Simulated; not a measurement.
ScS in the rocksalt structure

The computed numbers are results of PBEsol, scalar-relativistic (no spin polarisation) in a plane-wave PAW code at 420 eV, Γ-centred 10×10×10 mesh, 0.05 eV Gaussian smearing; PAW files: the program's generated set soft_2.

```
Sc S
1.0
     0.00000    2.57306    2.57306
     2.57306    0.00000    2.57306
     2.57306    2.57306    0.00000
Sc S
1 1
Direct
  0.50000 0.50000 0.50000
  0.00000 0.00000 0.00000
```

The start was a prototype's sites filled with these elements; the Crystallography Open Database holds the compound in this structure.

* Space group: Fm-3m (No. 225)
* Volume: 17.04 Å³/atom
* Pressure derivative B0′: 4.3

What does PBEsol give for the band gap?

zero (metallic).

Fill in the formation energy from the elements (0 K, uncorrected) (PBEsol).

-2.01 eV/atom.

Fill in the bulk modulus (Birch–Murnaghan) (PBEsol).

110 GPa.

With 17 valence electrons in the calculation's cell and no magnetic order, the bands, two electrons each, can't all be full or empty: band theory demands a metal. (Only strong correlation, outside this picture, could make a Mott insulator of it.) A formal count (Sc³⁺, S²⁻) leaves 1 electron a formula unit beyond the anions' closed shells. It goes into the bands above the anion p states, which fits the metal found.

**What was measured.** A cell as deposited of cubic ScS (space group Fm-3m), temperature not stated, from the Crystallography Open Database (1970), has a = 5.166 Å and 17.23 Å³/atom.

**Comparison.** The computed cell (5.146 Å, 17.04 Å³/atom) differs from the database's by −1.1 % in volume, about −0.4 % in length. PBEsol was built to cure PBE's overestimate of volumes, and the static lattice lacks thermal expansion.

Spin polarisation wasn't tried.

Time and hardware: 5 of the runs behind this (PBEsol single point; inputs of 2 atoms) needed 0.9 to 2.7 s of wall time each (median 0.95 s), on 4 threads (processor not recorded). Launch command: `dft run input.yaml --threads 4 --pin off --max-ram 4096MiB --backend cpu --events-out ev --progress --plain --runs-dir out`. The program was a development build.
